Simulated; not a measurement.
## HgTe: equation of state with LDA

The system is HgTe.

```
Hg Te
1.0
    -3.04560    3.04560    1.55941
     3.04560   -3.04560    1.55941
     3.04560    3.04560   -1.55941
Hg Te
1 1
Direct
  0.75000 0.25000 0.50000
  0.00000 0.00000 0.00000
```

Measurements of this composition are mostly on another form, of space group No. 216.

| Quantity | Value |
| --- | --- |
| Program | unnamed code |
| Task | equation of state |
| Functional | LDA |
| Potentials or basis | all-electron LAPW, scalar-relativistic |
| Basis error allowed | 0.001 eV/atom |
| k mesh | 10 × 10 × 10 |
| Occupations | fermi-dirac, width 0.05 eV |
| Spin | no spin polarisation |

```json
{
 "Equilibrium volume": "26.00 Å³/atom (rough: see the caveat)",
 "Bulk modulus at fixed shape and positions": "60 GPa (rough)"
}
```

Energy against volume, from the lowest point:
| volume (Å³/atom) | energy (meV/atom) |
| --- | --- |
| 27.193 | 0.00 |
| 27.772 | 10.43 |
| 28.351 | 24.01 |
| 28.929 | 40.33 |
| 29.508 | 59.01 |
| 30.086 | 79.74 |
| 30.665 | 102.21 |

All runs of the series together: 7.2 min on 1 thread of Arm Neoverse V2 (shared host).

Caveat: the minimum lies near or beyond the end of the volumes run; the cell was scaled at fixed shape and fractional positions, which overstates the stiffness of a crystal with free parameters, most of all of layers and chains. The run has no spin-orbit coupling, so splittings on Hg, Te are missing.
